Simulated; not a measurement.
input.yaml

```yaml
crystal:
  lattice:
    - [3.1293068542, 0.0, 0.0]
    - [0.0, 3.1293068542, 0.0]
    - [18.7841310137, -18.7841310137, 19.6406331223]
  atoms:
    - { symbol: Mo, position: [0.3471879935, -0.3471879935, 0.0254574278] }
    - { symbol: Mo, position: [0.3689923341, -0.3689923341, 0.1051215312] }
    - { symbol: Mo, position: [0.3907966747, -0.3907966747, 0.1847856345] }
    - { symbol: Mo, position: [0.4126010153, -0.4126010153, 0.2644497379] }
    - { symbol: Mo, position: [0.4344053559, -0.4344053559, 0.3441138413] }
    - { symbol: Mo, position: [0.4562096965, -0.4562096965, 0.4237779446] }
    - { symbol: Ti, position: [0.4562096965, -0.4562096965, 0.507111278] }
    - { symbol: Ti, position: [0.4344053559, -0.4344053559, 0.5941138413] }
    - { symbol: Ti, position: [0.4126010153, -0.4126010153, 0.6811164046] }
    - { symbol: Ti, position: [0.3907966747, -0.3907966747, 0.7681189679] }
    - { symbol: Ti, position: [0.3689923341, -0.3689923341, 0.8551215312] }
    - { symbol: Ti, position: [0.3471879935, -0.3471879935, 0.9421240945] }
basis:
  ecutwfc: 420
kpoints:
  mp_grid: { grid: [11, 11, 2] }
hamiltonian:
  xc: pbesol
scf:
  occupations: { method: gaussian, width: 0.1 }
output:
  forces: true
  stress: true
  eigenvalues: true
  populations: true
  write_density: true
  write_potential: true
  elf: true
  volumetric_format: npy
relax:
  adjacent_minimum: "off"
  f_tol: 0.02
  max_steps: 70
  cell: { fix: [a, b, gamma], stress_tol: 0.15 }
```

Run as
```bash
dft run input.yaml --threads 2 --pin off --max-ram 5120MiB --backend cpu --events-out ev --progress --plain --runs-dir out
```

Theory: DFT PBEsol, scalar-relativistic, plane waves, PAW.

Abridged output:

```
Pseudopotentials: kind: paw
Pseudopotential: Mo, paw, valence charge 14, recommended cutoff 420 eV (normal)
Pseudopotential: Ti, paw, valence charge 12, recommended cutoff 420 eV (normal)
Functional definition: PBEsol
Crystal: 12 atoms, lattice volume = 192.332 Å³
Basis set: ecut = 420 eV, 3805 PW (Γ), exchange–correlation on 48×48×450 points (8 copies of the dense FFT grid, shifted against one another)
Bands: 94, of which v1, the nominal top of the filled ones, is band 78 counted from 1 (77 counted from 0)
Symmetry: 4 space group operations
Space group: C2/m (ITA 12), of the structure as read, at distance tolerance 5.8e-5 Å
k-points: 72 of 242
Initial density: superposition of atomic densities (neutral atoms: chi_scale 0, normalization atom), corrected by the library's trained network
Initial wavefunctions: pseudopotential atomic-orbital guess
Functional: x = pbesol(κ = 0.804, μ = 0.12345679), c = pbesol(β = 0.046)
SCF iter   1: F=—  HF=-44229.021582 eV  |F-HF|=—  |Δ(HF+E_count)|=         —  Δρ=3.22e-2  dr2=8.97e1  ethr=1.77e-3  ⟨swp⟩=5.2  Hψ=22606  notcnv=0
SCF iter   2: F=—  HF=-44228.432349 eV  |F-HF|=—  |Δ(HF+E_count)|=   5.89e-1  Δρ=1.59e-2  dr2=2.64e1  ethr=1.77e-3  ⟨swp⟩=1.0  Hψ=7851  notcnv=0  defer=31
SCF iter   3: F=—  HF=-44228.186420 eV  |F-HF|=—  |Δ(HF+E_count)|=   2.46e-1  Δρ=2.52e-3  dr2=7.82e-2  ethr=1.77e-3  ⟨swp⟩=2.1  Hψ=7561  notcnv=0  defer=69
SCF iter   4: F=—  HF=-44228.182585 eV  |F-HF|=—  |Δ(HF+E_count)|=   3.84e-3  Δρ=5.94e-4  dr2=1.27e-2  ethr=5.01e-5  ⟨swp⟩=2.0  Hψ=8304  notcnv=0  defer=472
SCF iter   5: F=—  HF=-44228.182455 eV  |F-HF|=—  |Δ(HF+E_count)|=   1.29e-4  Δρ=1.80e-4  dr2=2.82e-4  ethr=8.16e-6  ⟨swp⟩=1.1  Hψ=6279  notcnv=0  defer=472
SCF iter   6: F=—  HF=-44228.182459 eV  |F-HF|=—  |Δ(HF+E_count)|=   3.64e-6  Δρ=6.31e-5  dr2=2.61e-5  ethr=1.81e-7  ⟨swp⟩=2.0  Hψ=7618  notcnv=0  defer=472
SCF iter   7: F=—  HF=-44228.182670 eV  |F-HF|=—  |Δ(HF+E_count)|=   2.11e-4  Δρ=1.73e-5  dr2=2.53e-6  ethr=1.67e-8  ⟨swp⟩=2.0  Hψ=7427  notcnv=0  defer=473
SCF iter   8: F=-44228.182670 eV  HF=-44228.182670 eV  |F-HF|=1.36e-8  |Δ(HF+E_count)|=   6.51e-8  Δρ=3.22e-6  dr2=2.12e-8  ethr=6.41e-11  ⟨swp⟩=16.1  Hψ=46929  notcnv=0
SCF 1 converged in 8 iterations: F = -44228.182670 eV  dr2 = 2.12e-8
relax step   1: F+E_penalty+E_count = -44228.18266974 eV  Δ(F+E_penalty+E_count) = +0.000e0 eV  max|allowed force component| = 8.113e-1 eV/Å  Δτ_max = 0.0000 Å  P = -2.206 GPa  Ω = 192.332 Å³  fix = [a, b, gamma]  reactions: a -2.221, b -2.221 GPa; gamma -0.011 GPa/rad (8 SCF iters, dr2 threshold 1.00e-7 eV, accepted)
Crystal: 12 atoms, lattice volume = 189.156 Å³
Basis set: ecut = 420 eV, 3729 PW (Γ), exchange–correlation on 48×48×450 points (8 copies of the dense FFT grid, shifted against one another)
Initial density: handed on by an earlier stage of this run
Initial wavefunctions: those handed on with the density
SCF iter   1: F=—  HF=-44228.889707 eV  |F-HF|=—  |Δ(HF+E_count)|=         —  Δρ=3.79e-2  dr2=5.02e1  ethr=3.10e-3  ⟨swp⟩=10.7  Hψ=31207  notcnv=0
SCF iter   2: F=—  HF=-44228.221568 eV  |F-HF|=—  |Δ(HF+E_count)|=   6.68e-1  Δρ=1.59e-2  dr2=1.03e1  ethr=3.10e-3  ⟨swp⟩=1.9  Hψ=8152  notcnv=0  defer=233
SCF iter   3: F=—  HF=-44228.029274 eV  |F-HF|=—  |Δ(HF+E_count)|=   1.92e-1  Δρ=2.97e-3  dr2=3.88e-2  ethr=3.10e-3  ⟨swp⟩=1.5  Hψ=6461  notcnv=0  defer=233
SCF iter   4: F=—  HF=-44228.024289 eV  |F-HF|=—  |Δ(HF+E_count)|=   4.99e-3  Δρ=1.16e-3  dr2=1.01e-2  ethr=2.48e-5  ⟨swp⟩=2.1  Hψ=9579  notcnv=0  defer=405
SCF iter   5: F=—  HF=-44228.023587 eV  |F-HF|=—  |Δ(HF+E_count)|=   7.02e-4  Δρ=2.49e-4  dr2=5.51e-4  ethr=6.46e-6  ⟨swp⟩=2.0  Hψ=7320  notcnv=0  defer=405
SCF iter   6: F=—  HF=-44228.023757 eV  |F-HF|=—  |Δ(HF+E_count)|=   1.70e-4  Δρ=6.01e-5  dr2=5.85e-5  ethr=3.53e-7  ⟨swp⟩=2.0  Hψ=7069  notcnv=0  defer=405
SCF iter   7: F=—  HF=-44228.023755 eV  |F-HF|=—  |Δ(HF+E_count)|=   2.31e-6  Δρ=1.71e-5  dr2=4.44e-6  ethr=3.75e-8  ⟨swp⟩=1.3  Hψ=6399  notcnv=0  defer=405
SCF iter   8: F=-44228.023754 eV  HF=-44228.023755 eV  |F-HF|=2.38e-7  |Δ(HF+E_count)|=   1.40e-7  Δρ=4.90e-6  dr2=2.54e-7  ethr=7.69e-10  ⟨swp⟩=17.3  Hψ=48987  notcnv=0
SCF 2 converged in 8 iterations: F = -44228.023754 eV  dr2 = 2.54e-7
  Residual-converged pass: ⟨swp⟩=1.0  Hψ=7056  notcnv=0  max |occ|·‖R‖ = 7.1e-9 eV (tolerance 1.0e-8 eV) dr2=2.54e-7  dr2_onsite=5.23e-9  max |Δocc| = 2.1e-10
relax step   2: F+E_penalty+E_count = -44228.02375443 eV  Δ(F+E_penalty+E_count) = +1.589e-1 eV  max|allowed force component| = 1.413e0 eV/Å  Δτ_max = 0.1886 Å  P = +3.375 GPa  Ω = 189.156 Å³  energy of the carried Pulay correction = +3.789e-4 eV  fix = [a, b, gamma]  (8 SCF iters, dr2 threshold 1.20e-6 eV, rejected (line search))
Crystal: 12 atoms, lattice volume = 192.137 Å³
Basis set: ecut = 420 eV, 3793 PW (Γ), exchange–correlation on 48×48×450 points (8 copies of the dense FFT grid, shifted against one another)
SCF iter   1: F=—  HF=-44228.547568 eV  |F-HF|=—  |Δ(HF+E_count)|=         —  Δρ=2.16e-2  dr2=1.07e1  ethr=3.10e-3  ⟨swp⟩=10.6  Hψ=28177  notcnv=0
SCF iter   2: F=—  HF=-44228.344292 eV  |F-HF|=—  |Δ(HF+E_count)|=   2.03e-1  Δρ=9.36e-3  dr2=2.10e0  ethr=3.10e-3  ⟨swp⟩=1.0  Hψ=7849  notcnv=0  defer=21
SCF iter   3: F=—  HF=-44228.284017 eV  |F-HF|=—  |Δ(HF+E_count)|=   6.03e-2  Δρ=1.66e-3  dr2=3.54e-2  ethr=1.34e-3  ⟨swp⟩=1.2  Hψ=6341  notcnv=0  defer=166
SCF iter   4: F=—  HF=-44228.281553 eV  |F-HF|=—  |Δ(HF+E_count)|=   2.46e-3  Δρ=4.73e-4  dr2=2.28e-3  ethr=2.27e-5  ⟨swp⟩=2.0  Hψ=6801  notcnv=0  defer=268
SCF iter   5: F=—  HF=-44228.281456 eV  |F-HF|=—  |Δ(HF+E_count)|=   9.67e-5  Δρ=1.42e-4  dr2=4.02e-4  ethr=1.46e-6  ⟨swp⟩=2.0  Hψ=7201  notcnv=0  defer=268
SCF iter   6: F=—  HF=-44228.281439 eV  |F-HF|=—  |Δ(HF+E_count)|=   1.78e-5  Δρ=6.46e-5  dr2=2.09e-5  ethr=2.58e-7  ⟨swp⟩=1.6  Hψ=6536  notcnv=0  defer=268
SCF iter   7: F=—  HF=-44228.281442 eV  |F-HF|=—  |Δ(HF+E_count)|=   3.22e-6  Δρ=8.05e-6  dr2=1.32e-6  ethr=1.34e-8  ⟨swp⟩=2.0  Hψ=7971  notcnv=0  defer=268
SCF iter   8: F=—  HF=-44228.281662 eV  |F-HF|=—  |Δ(HF+E_count)|=   2.20e-4  Δρ=2.63e-6  dr2=1.09e-7  ethr=8.46e-10  ⟨swp⟩=1.3  Hψ=6827  notcnv=0  defer=439
SCF iter   9: F=—  HF=-44228.281662 eV  |F-HF|=—  |Δ(HF+E_count)|=   2.90e-9  Δρ=6.01e-7  dr2=2.95e-9  ethr=7.00e-11  ⟨swp⟩=1.6  Hψ=6443  notcnv=0  defer=439
SCF iter  10: F=-44228.281662 eV  HF=-44228.281662 eV  |F-HF|=9.46e-11  |Δ(HF+E_count)|=  1.02e-10  Δρ=1.33e-7  dr2=1.04e-10  ethr=1.00e-12  ⟨swp⟩=14.7  Hψ=36992  notcnv=0
the search or the solves at the SCF's close seem to have found levels that the self-consistency loop had missed (the run counts 1). By its estimate they hold under 1e-12 electrons; where the run keeps them, the occupations were computed again with them
SCF 3 converged in 10 iterations: F = -44228.281662 eV  dr2 = 1.04e-10
relax step   3: F+E_penalty+E_count = -44228.28166209 eV  Δ(F+E_penalty+E_count) = -9.899e-2 eV  max|allowed force component| = 1.542e-1 eV/Å  Δτ_max = 0.0774 Å  P = -1.351 GPa  Ω = 192.137 Å³  energy of the carried Pulay correction = +2.309e-5 eV  fix = [a, b, gamma]  reactions: a -1.874, b -1.874 GPa; gamma -0.009 GPa/rad (10 SCF iters, accepted)
Crystal: 12 atoms, lattice volume = 192.063 Å³
SCF iter   1: F=—  HF=-44228.290373 eV  |F-HF|=—  |Δ(HF+E_count)|=         —  Δρ=3.44e-3  dr2=5.60e-1  ethr=3.58e-4  ⟨swp⟩=1.0  Hψ=25416  notcnv=0
SCF iter   2: F=—  HF=-44228.285253 eV  |F-HF|=—  |Δ(HF+E_count)|=   5.12e-3  Δρ=1.51e-3  dr2=1.35e-1  ethr=3.58e-4  ⟨swp⟩=1.0  Hψ=6768  notcnv=0
SCF iter   3: F=—  HF=-44228.283711 eV  |F-HF|=—  |Δ(HF+E_count)|=   1.54e-3  Δρ=2.10e-4  dr2=1.29e-3  ethr=8.68e-5  ⟨swp⟩=1.0  Hψ=6768  notcnv=0
SCF iter   4: F=—  HF=-44228.283688 eV  |F-HF|=—  |Δ(HF+E_count)|=   2.30e-5  Δρ=4.96e-5  dr2=2.67e-5  ethr=8.27e-7  ⟨swp⟩=1.1  Hψ=6778  notcnv=0
SCF iter   5: F=—  HF=-44228.283903 eV  |F-HF|=—  |Δ(HF+E_count)|=   2.15e-4  Δρ=1.80e-5  dr2=2.23e-6  ethr=1.71e-8  ⟨swp⟩=2.0  Hψ=7565  notcnv=0
SCF iter   6: F=-44228.283903 eV  HF=-44228.283903 eV  |F-HF|=1.78e-7  |Δ(HF+E_count)|=   8.62e-8  Δρ=4.54e-6  dr2=1.90e-7  ethr=7.69e-10  ⟨swp⟩=12.8  Hψ=45208  notcnv=0
SCF 4 converged in 6 iterations: F = -44228.283903 eV  dr2 = 1.90e-7
  Residual-converged pass: ⟨swp⟩=1.0  Hψ=7056  notcnv=0  max |occ|·‖R‖ = 7.1e-9 eV (tolerance 1.0e-8 eV) dr2=1.90e-7  dr2_onsite=5.31e-9  max |Δocc| = 1.4e-10
relax step   4: F+E_penalty+E_count = -44228.28390316 eV  Δ(F+E_penalty+E_count) = -2.241e-3 eV  max|allowed force component| = 2.328e-2 eV/Å  Δτ_max = 0.0094 Å  P = -1.154 GPa  Ω = 192.063 Å³  energy of the carried Pulay correction = +3.187e-5 eV  fix = [a, b, gamma]  reactions: a -1.787, b -1.787 GPa; gamma -0.009 GPa/rad (6 SCF iters, dr2 threshold 1.20e-6 eV, accepted)
Crystal: 12 atoms, lattice volume = 192.122 Å³
SCF iter   1: F=—  HF=-44228.283859 eV  |F-HF|=—  |Δ(HF+E_count)|=         —  Δρ=4.14e-4  dr2=2.96e-3  ethr=1.90e-6  ⟨swp⟩=1.0  Hψ=25391  notcnv=0
SCF iter   2: F=—  HF=-44228.283796 eV  |F-HF|=—  |Δ(HF+E_count)|=   6.30e-5  Δρ=1.69e-4  dr2=6.23e-4  ethr=1.90e-6  ⟨swp⟩=1.0  Hψ=6768  notcnv=0
SCF iter   3: F=—  HF=-44228.283775 eV  |F-HF|=—  |Δ(HF+E_count)|=   2.08e-5  Δρ=3.04e-5  dr2=2.87e-5  ethr=3.99e-7  ⟨swp⟩=1.0  Hψ=6768  notcnv=0
SCF iter   4: F=—  HF=-44228.283984 eV  |F-HF|=—  |Δ(HF+E_count)|=   2.09e-4  Δρ=1.06e-5  dr2=1.58e-6  ethr=1.84e-8  ⟨swp⟩=1.2  Hψ=6806  notcnv=0
SCF iter   5: F=-44228.283984 eV  HF=-44228.283984 eV  |F-HF|=2.35e-8  |Δ(HF+E_count)|=   3.30e-8  Δρ=2.37e-6  dr2=2.74e-8  ethr=1.01e-9  ⟨swp⟩=2.0  Hψ=7161  notcnv=0
SCF iter   6: F=-44228.283984 eV  HF=-44228.283984 eV  |F-HF|=9.02e-10  |Δ(HF+E_count)|=  9.46e-10  Δρ=5.14e-7  dr2=1.06e-9  ethr=1.76e-11  ⟨swp⟩=6.2  Hψ=36495  notcnv=0
SCF 5 converged in 6 iterations: F = -44228.283984 eV  dr2 = 1.06e-9
relax step   5: F+E_penalty+E_count = -44228.28398407 eV  Δ(F+E_penalty+E_count) = -8.091e-5 eV  max|allowed force component| = 9.314e-3 eV/Å  Δτ_max = 0.0014 Å  P = -1.217 GPa  Ω = 192.122 Å³  energy of the carried Pulay correction = +2.493e-5 eV  fix = [a, b, gamma]  reactions: a -1.827, b -1.827 GPa; gamma -0.009 GPa/rad (6 SCF iters, accepted)
Initial wavefunctions: pseudopotential atomic-orbital guess (no wavefunctions were taken with the density)
SCF iter   1: F=—  HF=-44228.283706 eV  |F-HF|=—  |Δ(HF+E_count)|=         —  Δρ=1.52e-5  dr2=1.35e-7  ethr=6.92e-6  ⟨swp⟩=2.3  Hψ=32637  notcnv=0
SCF iter   2: F=—  HF=-44228.283956 eV  |F-HF|=—  |Δ(HF+E_count)|=   2.50e-4  Δρ=8.83e-6  dr2=7.59e-8  ethr=8.67e-11  ⟨swp⟩=3.3  Hψ=17377  notcnv=0
SCF iter   3: F=—  HF=-44228.283956 eV  |F-HF|=—  |Δ(HF+E_count)|=   1.14e-8  Δρ=5.98e-6  dr2=2.39e-8  ethr=4.86e-11  ⟨swp⟩=1.0  Hψ=6768  notcnv=0
SCF iter   4: F=—  HF=-44228.283956 eV  |F-HF|=—  |Δ(HF+E_count)|=   6.20e-9  Δρ=3.14e-6  dr2=4.77e-9  ethr=1.53e-11  ⟨swp⟩=1.9  Hψ=11713  notcnv=0
SCF iter   5: F=-44228.283956 eV  HF=-44228.283956 eV  |F-HF|=5.60e-10  |Δ(HF+E_count)|=   1.38e-9  Δρ=1.38e-6  dr2=9.76e-10  ethr=3.05e-12  ⟨swp⟩=2.9  Hψ=11342  notcnv=0
SCF iter   6: F=-44228.283956 eV  HF=-44228.283956 eV  |F-HF|=2.91e-11  |Δ(HF+E_count)|=  2.76e-10  Δρ=2.92e-7  dr2=3.95e-11  ethr=1.00e-12  ⟨swp⟩=6.0  Hψ=32357  notcnv=0
SCF 6 converged in 6 iterations: F = -44228.283956 eV  dr2 = 3.95e-11
SCF converged after 6 iterations
Free energy (F): -44228.283956 eV
Harris-Foulkes:  -44228.283956 eV  (|F-HF|=2.91e-11)
Internal energy: -44228.212645 eV  (E = F + TS)
E sigma→0 (E₀):  -44228.248300 eV
Entropy (-TS):   -0.071311 eV (-5.943 meV/atom)
Fermi energy:    17.240258 eV
--- Per-component energies (eV) ---
  E_band       = -1265.190894
  E_kinetic    = 4290.081260
  E_local      = -12464.900251  (includes V_loc(G=0)·N_el)
  E_nonlocal   = 926.031591
  E_hartree    = 4992.005064
  E_xc         = -1677.823175
  E_vxc        = -2104.151110  (∫ρ·V_xc dr)
  E_paw        = -24999.323005  (= ΣΔE_a)
  E_vpaw       = -1896.263278  (= ΣTr[D̂ρ^β])
  E_aug_tail   = 0.000932  (compensation charges beyond the density's cutoff)
  E_ewald      = -15296.377162
  E_core_change = 2.092102  (= ΣΔE_core)
  E_smearing   = -0.071311  (= −TS)
--- Forces (eV/Å), atoms counted from 1 ---
  atom   1  Mo    -0.00031086     0.00031086     0.00931723
  atom   2  Mo     0.00012769    -0.00012769    -0.00284503
  atom   3  Mo    -0.00023213     0.00023213     0.00236124
  atom   4  Mo     0.00023213    -0.00023213    -0.00236124
  atom   5  Mo    -0.00012769     0.00012769     0.00284503
  atom   6  Mo     0.00031086    -0.00031086    -0.00931723
  atom   7  Ti    -0.00012342     0.00012342     0.00745692
  atom   8  Ti     0.00010921    -0.00010921    -0.00061747
  atom   9  Ti    -0.00001322     0.00001322    -0.00016782
  atom  10  Ti     0.00001322    -0.00001322     0.00016782
  atom  11  Ti    -0.00010921     0.00010921     0.00061747
  atom  12  Ti     0.00012342    -0.00012342    -0.00745692
--- Stress (GPa, compression-positive) ---
       -1.826584       0.009060       0.001170
        0.009060      -1.826584      -0.001170
        0.001170      -0.001170       0.003276
  P = ⅓ Tr σ = -1.2166 GPa (-12.166 kbar)
--- Band table (eV; the first three rows and the last of 72) ---
  k-point 0: bands = ["-43.7942", "-43.6268", "-43.5164", "-43.4005", "-43.0308", "-43.0305", "-38.9968", "-38.9357", "-38.8755", "-38.8156", "-38.7621", "-38.7544", "-18.0856", "-18.0281", "-18.0280", "-17.9556", "-17.7671", "-17.7670", "-17.7433", "-17.5647", "-17.5646", "-17.4350", "-17.2476", "-17.2476", "-17.1126", "-17.0219", "-16.9411", "-16.9411", "-16.9228", "-16.9227", "-15.5125", "-15.4300", "-15.3725", "-15.3723", "-15.3127", "-15.2741", "-15.2739", "-15.1753", "-15.1752", "-15.1684", "-15.0713", "-15.0712", "-15.0392", "-14.9911", "-14.9910", "-14.9623", "-14.9594", "-14.9593", "10.3648", "11.2047", "11.4824", "11.9830", "12.1245", "12.5683", "12.6439", "12.7260", "13.0206", "13 ...
  k-point 1: bands = ["-43.7942", "-43.6268", "-43.5164", "-43.4005", "-43.0308", "-43.0305", "-38.9968", "-38.9357", "-38.8755", "-38.8156", "-38.7621", "-38.7544", "-18.0856", "-18.0280", "-18.0280", "-17.9556", "-17.7671", "-17.7670", "-17.7433", "-17.5647", "-17.5646", "-17.4350", "-17.2476", "-17.2476", "-17.1126", "-17.0219", "-16.9411", "-16.9410", "-16.9228", "-16.9227", "-15.5125", "-15.4300", "-15.3725", "-15.3723", "-15.3126", "-15.2741", "-15.2739", "-15.1753", "-15.1752", "-15.1685", "-15.0713", "-15.0712", "-15.0391", "-14.9911", "-14.9910", "-14.9624", "-14.9594", "-14.9593", "10.3711", "11.0982", "11.8249", "11.9830", "11.9880", "12.1246", "12.7259", "13.0193", "13.2939", "13 ...
  k-point 2: bands = ["-43.7843", "-43.6208", "-43.5141", "-43.4055", "-43.0320", "-43.0318", "-38.9912", "-38.9317", "-38.8735", "-38.8161", "-38.7632", "-38.7565", "-18.1087", "-18.1021", "-18.0088", "-17.9240", "-17.8421", "-17.7537", "-17.6847", "-17.6220", "-17.5578", "-17.3810", "-17.2946", "-17.2560", "-17.0652", "-17.0407", "-16.9488", "-16.9481", "-16.9371", "-16.9334", "-15.5098", "-15.4596", "-15.3634", "-15.3616", "-15.3565", "-15.2681", "-15.2402", "-15.2392", "-15.1729", "-15.1185", "-15.1112", "-15.0731", "-15.0121", "-15.0108", "-14.9956", "-14.9694", "-14.9662", "-14.9525", "10.5498", "11.2551", "11.9385", "12.1127", "12.1191", "12.2499", "12.8238", "13.1364", "13.2829", "13 ...
  k-point 71: bands = ["-43.5587", "-43.5522", "-43.4835", "-43.4828", "-43.0246", "-43.0246", "-38.8628", "-38.8599", "-38.8434", "-38.8431", "-38.7638", "-38.7638", "-18.4670", "-18.4545", "-18.1552", "-18.1456", "-17.9428", "-17.8708", "-17.7793", "-17.6825", "-17.6050", "-17.5909", "-17.4058", "-17.3687", "-17.1964", "-17.1958", "-17.0811", "-17.0615", "-17.0170", "-17.0142", "-15.6292", "-15.6246", "-15.5002", "-15.4934", "-15.3801", "-15.3508", "-15.2871", "-15.2414", "-15.2167", "-15.2165", "-15.1982", "-15.1621", "-15.1537", "-15.1533", "-15.0828", "-15.0770", "-15.0291", "-15.0234", "12.3335", "12.3660", "13.3110", "13.3262", "13.9336", "13.9604", "14.0131", "14.1584", "14.2013", "1 ...
--- Relaxed structure (5 steps of the walk, 4 accepted, 1 SCFs on fresh bases) ---
  F+E_penalty+E_count = -44228.28395567 eV   max|allowed force component| = 9.317e-3 eV/Å   (the final SCF, on the basis selected at the relaxed cell)
  cell:  # Å, volume = 192.1215 Å³
    - [3.12930673, 1.18184245e-7, -0.00086004]
    - [1.18184245e-7, 3.12930673, 0.00086004]
    - [18.77873167, -18.77873167, 19.60880819]
  atoms:
    - { symbol: Mo, position: [0.33869758, -0.33869758, 0.02673030] }
    - { symbol: Mo, position: [0.37820714, -0.37820714, 0.10351078] }
    - { symbol: Mo, position: [0.38154526, -0.38154526, 0.18629390] }
    - { symbol: Mo, position: [0.42185242, -0.42185242, 0.26294146] }
    - { symbol: Mo, position: [0.42519054, -0.42519054, 0.34572459] }
    - { symbol: Mo, position: [0.46470010, -0.46470010, 0.42250506] }
    - { symbol: Ti, position: [0.48324215, -0.48324215, 0.50276398] }
    - { symbol: Ti, position: [0.44634939, -0.44634939, 0.59220122] }
    - { symbol: Ti, position: [0.41367929, -0.41367929, 0.68095711] }
    - { symbol: Ti, position: [0.38971839, -0.38971839, 0.76827825] }
    - { symbol: Ti, position: [0.35704829, -0.35704829, 0.85703414] }
    - { symbol: Ti, position: [0.32015553, -0.32015553, 0.94647138] }
--- Löwdin populations: 12 sites ---
  site symbol q [e]
     0     Mo     14.1127
     1     Mo     13.9275
     2     Mo     13.9315
     3     Mo     13.9315
     4     Mo     13.9275
     5     Mo     14.1127
     6     Ti     11.7341
     7     Ti     11.8503
     8     Ti     11.8769
     9     Ti     11.8769
    10     Ti     11.8503
    11     Ti     11.7341
  spilling = 0.007268 (of n_electrons = 156.000000)
```

The relaxation met its thresholds.

Time: 4.4 min on 2 threads of Intel(R) Xeon(R) Platinum 8259CL CPU @ 2.50GHz (Skylake/Cascade Lake), with other jobs on the host, peak memory 1.3 GiB.